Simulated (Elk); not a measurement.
Moving the volume of the cell in Sn

```cif
data_structure
_symmetry_space_group_name_H-M 'Im-3m'
_symmetry_Int_Tables_number 229
_cell_length_a 3.7893
_cell_length_b 3.7893
_cell_length_c 3.7893
_cell_angle_alpha 90.000
_cell_angle_beta 90.000
_cell_angle_gamma 90.000
_cell_volume 54.41
loop_
_atom_site_label
_atom_site_type_symbol
_atom_site_symmetry_multiplicity
_atom_site_Wyckoff_symbol
_atom_site_fract_x
_atom_site_fract_y
_atom_site_fract_z
_atom_site_occupancy
Sn1 Sn 2 a 0.00000 0.00000 0.00000 1
```

This isn't the form of Sn at room conditions, which is tetragonal (white tin).

Kept alike: task band structure; functional PBEsol; k mesh 10 × 10 × 10; occupations fermi-dirac, width 0.05 eV; no spin polarisation. Program: Elk, all-electron APW+lo. The mesh is that of the run's cell of 1 atom. No spin-orbit coupling.

```csv
"volume of cell, f (times the cell shown)",free energy over the lowest row (meV/atom)
0.85,64.64
0.9,14.02
0.95,0.00
1,9.70
1.05,37.48
1.1,79.07
```

The cell shown is the unstrained one; x, y and z are its Cartesian axes; atoms keep their fractions. For a metal such a mesh leaves the last digits unconverged.

Question: What does the volume of the cell change here?

Answer: The free energy is lowest at 0.95, and 79.07 meV an atom higher at 1.1.

Run times: 6 timed runs behind this (PBEsol band structure) took 7.8 to 8.5 s of wall time each (median 8.2 s), on 2 threads of Arm Neoverse V1. Launch command: `OMP_NUM_THREADS=2 elk`. The hosts were shared, so the times are rough.
